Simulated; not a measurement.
ZrO2, 12 atoms in the cell. Symmetry: P2_1/c, No. 14, monoclinic system. The conventional cell has a = 5.149 Å, b = 5.202 Å, c = 5.323 Å, α = 90.00°, β = 99.16°, γ = 90.00°. Zr (site symmetry 1) has 7 O at 2.05 to 2.27 Å as nearest neighbours. O (site symmetry 1) has 3 Zr at 2.05 to 2.16 Å as nearest neighbours. O (site symmetry 1) has 4 Zr at 2.15 to 2.27 Å as nearest neighbours. 

* Program: an electronic-structure code
* Task: relaxation of cell and atoms
* Functional: PBEsol
* Potentials or basis: built-in PAW
* Cutoff: 420 eV (not typed: the program's choice for these potentials)
* k mesh: 5 × 5 × 5
* Occupations: fermi-dirac, width 0.05 eV
* Spin: no spin polarisation

Potentials or basis: built-in PAW.

Command:

```sh
$ dft run input.yaml --threads 4 --pin off --max-ram 11264MiB --backend cpu --events-out ev --progress --plain --runs-dir out
```

Hardware: 4 threads of Intel(R) Xeon(R) Processor @ 2.70GHz, with other jobs on the host.

How long does it take, and how much memory?

It took 83 s on 4 threads of Intel(R) Xeon(R) Processor @ 2.70GHz (shared host), peak memory 0.72 GiB. Counts: scf iterations 55, plane waves 2735, k points 39, bands 60, ion steps 10.
